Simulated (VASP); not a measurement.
# GaSb (P6_3mc) in VASP: notebook, part 3 of 3

VASP 6.6.1. The steps go on from the part before.

## 4. Single point, PBEsol

File INCAR:

```
SYSTEM = GaSb
ALGO     = Fast           ! electronic algorithm
EDIFF    = 1E-6           ! SCF threshold, eV
ENCUT    = 520            ! plane-wave cutoff, eV
GGA      = PS             ! functional
ISIF     = 2              ! what is computed and relaxed
ISMEAR   = 0              ! smearing method
LASPH    = .True.         ! aspherical terms in the spheres
LCHARG   = .False.        ! write CHGCAR
LREAL    = .False.        ! projectors in reciprocal space
LWAVE    = .False.        ! write WAVECAR
NELM     = 100            ! most SCF steps
PREC     = Accurate       ! precision mode
SIGMA    = 0.1            ! smearing width, eV
```

File KPOINTS:

```
k-points
0
Gamma
  12 12 6
  0 0 0
```

File POSCAR:

```
GaSb
1.0
    4.3205190200      0.0000000000      0.0000000000
   -2.1602595100      3.7416792300      0.0000000000
    0.0000000000      0.0000000000      7.1329654700
Ga Sb
2 2
Direct
    0.6666666700      0.3333333300      0.5006830800
    0.3333333300      0.6666666700      0.0006830800
    0.6666666700      0.3333333300      0.8742169200
    0.3333333300      0.6666666700      0.3742169200
```

Potentials or basis: VASP PAW PBE potentials, release 64 (Ga_d, Sb).

The run is started by

```bash
> cat potpaw_PBE.64/Ga_d/POTCAR potpaw_PBE.64/Sb/POTCAR > POTCAR
> mpirun -np 1 vasp_std > vasp.out
```

OUTCAR:

```text
SYSTEM = GaSb
   EDIFF = 1E-6
   ENCUT = 520
   GGA = PS
   ISIF = 2
   ISMEAR = 0
   LASPH = .True.
   LREAL = .False.
   NELM = 100
   PREC = Accurate

 ion  position               nearest neighbor table
   1  0.667  0.333  0.501-   4 2.65   4 2.65   4 2.65   3 2.66
   2  0.333  0.667  0.001-   3 2.65   3 2.65   3 2.65   4 2.66
   3  0.667  0.333  0.874-   2 2.65   2 2.65   2 2.65   1 2.66
   4  0.333  0.667  0.374-   1 2.65   1 2.65   1 2.65   2 2.66

  LATTYP: Found a hexagonal cell.
[... 795 lines left out ...]
     21       7.6574      0.00000
     22       8.6061      0.00000

 [... further k-points ...]
[... 5 lines left out ...]
  --------------------------------------------------------------------------------------
  -------------------------------------------------------------------------------------
  Total       -0.3450903     -0.3450903     -0.3796725      0.0000000     -0.0000000     -0.0000000
  in kB       -4.7948023     -4.7948023     -5.2752989      0.0000000     -0.0000000     -0.0000000
  external PRESSURE =      -4.9549678 kB  Pullay stress =       0.0000000 kB

 VOLUME and BASIS-vectors are now :
 -----------------------------------------------------------------------------
  energy-cutoff  :      520.00
  volume of cell :      115.31
      direct lattice vectors                 reciprocal lattice vectors
     4.320519020  0.000000000  0.000000000     0.231453674  0.133629841  0.000000000
    -2.160259510  3.741679230  0.000000000     0.000000000  0.267259682  0.000000000
     0.000000000  0.000000000  7.132965470     0.000000000  0.000000000  0.140194146

 POSITION                                       TOTAL-FORCE (eV/Angst)
 -----------------------------------------------------------------------------------
      2.16026      1.24723      3.57136         0.000000     -0.000000     -0.018453
     -0.00000      2.49445      0.00487         0.000000      0.000000     -0.018453
      2.16026      1.24723      6.23576        -0.000000      0.000000      0.018453
     -0.00000      2.49445      2.66928         0.000000      0.000000      0.018453
 -----------------------------------------------------------------------------------
    total drift:                               -0.000009      0.000005      0.001920

  FREE ENERGIE OF THE ION-ELECTRON SYSTEM (eV)
  ---------------------------------------------------
  free  energy   TOTEN  =       -16.2617829961 eV

  energy  without entropy=      -16.2614386842  energy(sigma->0) =      -16.26161084
```

It took 2.9 min on 1 thread of Intel Xeon Platinum 8259CL at 2.50GHz (Skylake/Cascade Lake), shared host; peak memory 0.35 GiB.

Results:

- Free energy: -16.2618 eV
- Pressure: -0.5 GPa
- Largest force: 0.018 eV/Å
- Band gap on the k mesh: none (metal or under the smearing width)

Forces in eV/Å, atoms in the order of the input:
```
Ga   0.000  0.000 -0.018
Ga   0.000  0.000 -0.018
Sb   0.000  0.000  0.018
Sb   0.000  0.000  0.018
```

Caveat: the PAW data sets were made with another functional, which shifts forces and pressure a little; this crystal is a semiconductor, whose small gap the functional closes, so the metal is an error of the method.

## 5. Relaxation of cell and atoms, PBEsol

File INCAR:

```
SYSTEM = GaSb
PREC     = Accurate       ! precision mode
ENCUT    = 580            ! plane-wave cutoff, eV
EDIFF    = 1E-7           ! SCF threshold, eV
ISMEAR   = 0              ! smearing method
SIGMA    = 0.1            ! smearing width, eV
LREAL    = .False.        ! projectors in reciprocal space
LASPH    = .True.         ! aspherical terms in the spheres
NELM     = 100            ! most SCF steps
ALGO     = Fast           ! electronic algorithm
ISIF     = 3              ! what is computed and relaxed
LWAVE    = .False.        ! write WAVECAR
LCHARG   = .False.        ! write CHGCAR
GGA      = PS             ! functional
IBRION   = 2              ! ionic algorithm
NSW      = 90             ! ionic steps
EDIFFG   = -0.005         ! ionic threshold
```

File KPOINTS:

```
Automatic mesh
0
Gamma
  12 12 6
  0 0 0
```

POSCAR is that of step 4.

Potentials or basis: VASP PAW PBE potentials, release 64 (Ga, Sb).

The run is started by

```bash
> cat potpaw_PBE.64/Ga/POTCAR potpaw_PBE.64/Sb/POTCAR > POTCAR
> mpirun -np 1 vasp_std > vasp.out
```

It took 5.2 min on 1 thread of Intel Xeon Platinum 8259CL at 2.50GHz (Skylake/Cascade Lake), shared host; peak memory 0.35 GiB.

Results (log left out):

```yaml
Free_energy: -16.2449 eV
Relaxed_volume: 28.72 Å³/atom
Relaxed_cell: a = 4.316 Å, b = 4.316 Å, c = 7.120 Å, α = 90.00°, β = 90.00°, γ = 120.00°
Space_group_after_relaxing_to_0.05_Å: P6_3mc (No. 186)
Energy_gained_by_relaxing: 0.1 meV/atom
Ionic_steps: 4
Pressure_after_relaxing: 0.0 GPa
Largest_force_after_relaxing: 0.005 eV/Å
Band_gap_on_the_k_mesh: none (metal or under the smearing width)
```

Forces on the atoms (eV/Å):
```
Ga   0.000  0.000 -0.005
Ga   0.000  0.000 -0.005
Sb   0.000  0.000  0.005
Sb   0.000  0.000  0.005
```

Step by step:
```csv
step,energy change (eV),largest force (eV/Å),pressure (GPa),volume (Å³)
1,0.0000,0.0165,-0.19,115.31
2,-0.0003,0.0062,0.07,114.75
3,-0.0003,0.0085,0.01,114.86
4,-0.0003,0.0050,0.01,114.88
```

Final structure:
```
Ga Sb
1.0
     4.31619    0.00000    0.00000
    -2.15810    3.73793    0.00000
     0.00000    0.00000    7.12026
Ga Sb
2 2
Cartesian
  2.1581 1.2460 3.5639
  0.0000 2.4920 0.0038
  2.1581 1.2460 6.2257
  0.0000 2.4920 2.6656
```

Levels at points of the mesh, in eV from the Fermi level:
```tsv
k point	band 5	band 6	band 7	band 8	band 9	band 10	band 11	band 12
(0.00, 0.00, 0.00)	-1.31	-0.26	-0.04	-0.04	-0.01	0.07	2.48	2.48
(0.50, 0.00, 0.00)	-3.97	-2.68	-2.42	-1.28	0.69	1.57	3.24	3.60
(0.00, 0.00, 0.50)	-0.78	-0.78	-0.78	-0.78	0.73	0.73	3.33	3.33
(0.50, 0.00, 0.50)	-2.23	-2.23	-2.11	-2.11	0.64	0.64	2.16	2.16
```

Caveat: the PAW data sets were made with another functional, which shifts forces and pressure a little; this crystal is a semiconductor, whose small gap the functional closes, so the metal is an error of the method. The run has no spin-orbit coupling, so splittings on Sb are missing.

## 6. Relaxation of cell and atoms, RPBE

Changes to INCAR since step 5:

```diff
@@ -2,3 +2,3 @@
 PREC     = Accurate       ! precision mode
-ENCUT    = 580            ! plane-wave cutoff, eV
+ENCUT    = 600            ! plane-wave cutoff, eV
 EDIFF    = 1E-7           ! SCF threshold, eV
@@ -13,3 +13,3 @@
 LCHARG   = .False.        ! write CHGCAR
-GGA      = PS             ! functional
+GGA      = RP             ! functional
 IBRION   = 2              ! ionic algorithm
```

KPOINTS is that of step 5.

POSCAR is that of step 5.

Potentials or basis: VASP PAW PBE potentials, release 64 (Ga_d, Sb).

The run is started by

```bash
> cat potpaw_PBE.64/Ga_d/POTCAR potpaw_PBE.64/Sb/POTCAR > POTCAR
> mpirun -np 1 vasp_std > vasp.out
```

Wall time 23 min (1 thread of Intel Xeon Platinum 8259CL at 2.50GHz (Skylake/Cascade Lake), shared host); peak memory 0.43 GiB.

The run converged. Its results:

| Quantity | Value |
| --- | --- |
| Free energy | -13.3729 eV |
| Relaxed volume | 31.03 Å³/atom |
| Relaxed cell | a = 4.430 Å, b = 4.430 Å, c = 7.303 Å, α = 90.00°, β = 90.00°, γ = 120.00° |
| Space group after relaxing (to 0.05 Å) | P6_3mc (No. 186) |
| Energy gained by relaxing | 22.5 meV/atom |
| Ionic steps | 7 |
| Pressure after relaxing | 0.0 GPa |
| Band gap on the k mesh | none (metal or under the smearing width) |

Forces on the atoms (eV/Å):
```
Ga   0.000  0.000 -0.003
Ga   0.000  0.000 -0.003
Sb   0.000  0.000  0.003
Sb   0.000  0.000  0.003
```

Step by step:
```
step  energy change (eV)  largest force (eV/Å)  pressure (GPa)  volume (Å³)
   1              0.0000                0.0086            3.50       115.31
   2             -0.0858                0.0235           -0.62       126.15
   3             -0.0898                0.0209           -0.02       124.09
   4             -0.0897                0.0206            0.08       123.91
   5             -0.0898                0.0096            0.08       123.92
   6             -0.0899                0.0008            0.08       123.93
   7             -0.0899                0.0027            0.00       124.12
```

Final structure:
```xyz
4
Lattice="4.4302 0.0000 0.0000 -2.2151 3.8367 0.0000 0.0000 0.0000 7.3025" Properties=species:S:1:pos:R:3 pbc="T T T"
Ga    2.2151    1.2789    3.6540
Ga    0.0000    2.5578    0.0028
Sb    2.2151    1.2789    6.3862
Sb    0.0000    2.5578    2.7350
```

Levels at points of the mesh, in eV from the Fermi level:
```tsv
k point	band 16	band 17	band 18	band 19	band 20	band 21
(0.00, 0.00, 0.00)	-0.49	-0.16	-0.02	-0.02	0.07	2.57
(0.50, 0.00, 0.00)	-2.38	-2.08	-1.14	0.95	1.50	3.43
(0.00, 0.00, 0.50)	-0.68	-0.68	-0.68	0.67	0.67	3.36
(0.50, 0.00, 0.50)	-1.98	-1.86	-1.86	0.77	0.77	2.40
```

Caveat: the PAW data sets were made with another functional, which shifts forces and pressure a little; this crystal is a semiconductor, whose small gap the functional closes, so the metal is an error of the method. Spin-orbit coupling is left out, which matters for the levels of Sb.

## 7. Overview

| task | level | potentials or basis | cell | k mesh | cutoff (eV) | mesh quality | gap on the mesh (eV) | pressure (GPa) | relaxed volume (Å³/atom) |
| --- | --- | --- | --- | --- | --- | --- | --- | --- | --- |
| relaxation of cell and atoms | PBEsol | VASP PAW PBE potentials, release 64 (Ga_d, Sb) | relaxed | 6 × 6 × 2 | 600 | coarse | 0.02 | 0.0 | 28.60 |
| single point | PBEsol | VASP PAW PBE potentials, release 64 (Ga_d, Sb) | as given | 12 × 12 × 6 | 520 | not flagged | none | -0.5 | - |
| relaxation of cell and atoms | PBEsol | VASP PAW PBE potentials, release 64 (Ga, Sb) | relaxed | 12 × 12 × 6 | 580 | not flagged | none | 0.0 | 28.72 |
| relaxation of cell and atoms | RPBE | VASP PAW PBE potentials, release 64 (Ga_d, Sb) | relaxed | 12 × 12 × 6 | 600 | not flagged | none | 0.0 | 31.03 |

Alike in all rows: no spin polarisation; smearing gaussian 0.1 eV.

Caveats: some runs use coarse meshes; the PAW data sets were made with another functional, which shifts forces and pressure a little; this crystal is a semiconductor, whose small gap the functional closes, so the metal is an error of the method (some runs); spin-orbit coupling is left out, which moves the levels of the heavy elements (some runs).

Total energies depend on the potentials used, so only differences within one code and one set of settings carry meaning.
